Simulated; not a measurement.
Geometry optimisation: input, command and trajectory.

```yaml
crystal:
  lattice:
    - [-2.9895897527, 2.9895897527, 4.6495665252]
    - [2.9895897527, -2.9895897527, 4.6495665252]
    - [2.9895897527, 2.9895897527, -4.6495665252]
  atoms:
    - { symbol: In, position: [0.0, 0.0, 0.0] }
    - { symbol: P, position: [0.25, 0.75, 0.5] }
    - { symbol: S, position: [0.3537560647, 0.4343131581, 0.5233982392] }
    - { symbol: S, position: [0.5656868419, 0.0890850812, 0.9194429066] }
    - { symbol: S, position: [0.9109149188, 0.8303578254, 0.4766017608] }
    - { symbol: S, position: [0.1696421746, 0.6462439353, 0.0805570934] }
basis:
  ecutwfc: 420
kpoints:
  mp_grid: { grid: [8, 8, 8] }
hamiltonian:
  xc: pbe
scf:
  occupations: { method: gaussian, width: 0.02 }
output:
  forces: true
  stress: true
  eigenvalues: true
relax:
  adjacent_minimum: "off"
  f_tol: 0.01
  max_steps: 30
  cell: { stress_tol: 0.1, fix: [volume] }
```

```bash
dft run input.yaml --threads 1 --pin off --max-ram 2560MiB --backend cpu --events-out ev --progress --plain --runs-dir out
```

All numbers below come from DFT PBE, scalar-relativistic, plane waves, PAW.

The volume is held at 1.06 times that of the relaxed cell.

Of 4 frames 3 are shown, positions in Å and forces in eV/Å; the SCF threshold varies from step to step. Steps run on the plane waves of an earlier cell, with a Pulay correction in the pressure. The basis is chosen afresh for the last frame, the zero of the energies, and at times for earlier ones too; energy and pressure step there, also at an unchanged geometry.

```xyz
6
Lattice="-2.9896 2.9896 4.6496 2.9896 -2.9896 4.6496 2.9896 2.9896 -4.6496" Properties=species:S:1:pos:R:3:forces:R:3 pbc="T T T" step=1 free_energy_over_end_meV_per_atom=2.85 pressure_GPa=-1.91
In    0.0000    0.0000    0.0000    0.0000    0.0000    0.0000
P     2.9896    0.0000    2.3248    0.0000    0.0000    0.0000
S     1.8056    1.3239    1.2306    0.0806   -0.2740    0.0923
S     1.3239    4.1736   -1.2306   -0.2740   -0.0806   -0.0923
S     1.1840    1.6657    5.8802   -0.0806    0.2740    0.0923
S     1.6657   -1.1840    3.4190    0.2740    0.0806   -0.0923
6
Lattice="-2.9937 2.9937 4.6369 2.9937 -2.9937 4.6369 2.9937 2.9937 -4.6369" Properties=species:S:1:pos:R:3:forces:R:3 pbc="T T T" step=2 free_energy_over_end_meV_per_atom=0.18 pressure_GPa=-0.88
In    0.0000    0.0000    0.0000    0.0000    0.0000    0.0000
P     2.9937    0.0000    2.3184    0.0000    0.0000    0.0000
S     1.8026    1.2937    1.2235    0.0321   -0.0135    0.0537
S     1.2937    4.1848   -1.2235   -0.0135   -0.0321   -0.0537
S     1.1911    1.7000    5.8604   -0.0321    0.0135    0.0537
S     1.7000   -1.1911    3.4134    0.0135    0.0321   -0.0537
6
Lattice="-2.9977 2.9977 4.6246 2.9977 -2.9977 4.6246 2.9977 2.9977 -4.6246" Properties=species:S:1:pos:R:3:forces:R:3 pbc="T T T" step=4 free_energy_over_end_meV_per_atom=0.00 pressure_GPa=-0.78
In    0.0000    0.0000    0.0000    0.0000    0.0000    0.0000
P     2.9977    0.0000    2.3123    0.0000    0.0000    0.0000
S     1.8026    1.2940    1.2283    0.0006    0.0029   -0.0039
S     1.2940    4.1927   -1.2283    0.0029   -0.0006    0.0039
S     1.1951    1.7037    5.8529   -0.0006   -0.0029   -0.0039
S     1.7037   -1.1951    3.3962   -0.0029    0.0006    0.0039
```

It took 92 s on 1 thread of Intel(R) Xeon(R) Platinum 8488C (Sapphire Rapids), on a shared host, peak memory 0.7 GiB.